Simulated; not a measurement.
Runs of the program on TiPd2. The structure is tetragonal, space group I4/mmm (No. 139). The conventional cell has a = 3.275 Å, b = 3.275 Å, c = 8.776 Å, α = 90.00°, β = 90.00°, γ = 90.00°. Pd (site symmetry 4mm) has 5 Ti at 2.69 to 3.01 Å and 5 Pd at 2.75 to 2.83 Å as nearest neighbours. Ti (site symmetry 4/mmm) is surrounded by 10 Pd at 2.69 to 3.01 Å. The cell comes from a database or a generator and needn't be the stable form of this composition.

```tsv
task	level	potentials or basis	spin	k mesh	cutoff (eV)	basis error allowed	pressure (GPa)	largest force (eV/Å)
band structure	PBEsol	all-electron LAPW, scalar-relativistic	off	8 × 8 × 8	247	0.002 eV/atom	-8.4	0.09
band structure	LDA	all-electron LAPW, scalar-relativistic	off	11 × 11 × 11	247	0.002 eV/atom	-13.2	(a)
band structure	PBEsol	all-electron LAPW, relativistic spinors	SOC, no magnetisation	8 × 8 × 8	248	0.002 eV/atom	-8.4	0.09
band structure	PBEsol	all-electron LAPW, scalar-relativistic	off	11 × 11 × 11	247	0.002 eV/atom	-8.3	0.08
band structure	PBEsol	all-electron PAW datasets made for the crystal	off	11 × 11 × 11	280	-	-8.3	0.08
band structure	PBEsol	all-electron LAPW, non-relativistic	off	11 × 11 × 11	248	0.002 eV/atom	-2.5	0.04
band structure	PBEsol	all-electron LAPW, inner shells corrected to Dirac's equation	off	11 × 11 × 11	247	0.002 eV/atom	-8.3	0.08
```

Alike in all rows: cell as given; smearing fermi-dirac 0.05 eV.

Q: Fill in the values left out.

A: (a) 0.15.

Caveats: the k mesh is thin for a metal, which can move the energy by tens of meV per atom (some runs); relativity is left out, which matters for the heavier elements (some runs).

Not every run made on this cell is shown here.

Wall time of the runs with 3 atoms in the input: LDA band structure, 31 s; PBEsol band structure (5 runs), 11 s to 2.4 min each; PBEsol band structure with spin-orbit coupling, 2 min. They ran on 2 threads of various Intel Xeon processors. Launch command: `dft run input.yaml --threads 2 --pin off --max-ram 8192MiB --backend cpu --events-out ev --progress --plain --runs-dir out`. The times give a sense of scale, and aren't a controlled comparison. The hosts were shared, and the program was a development build.
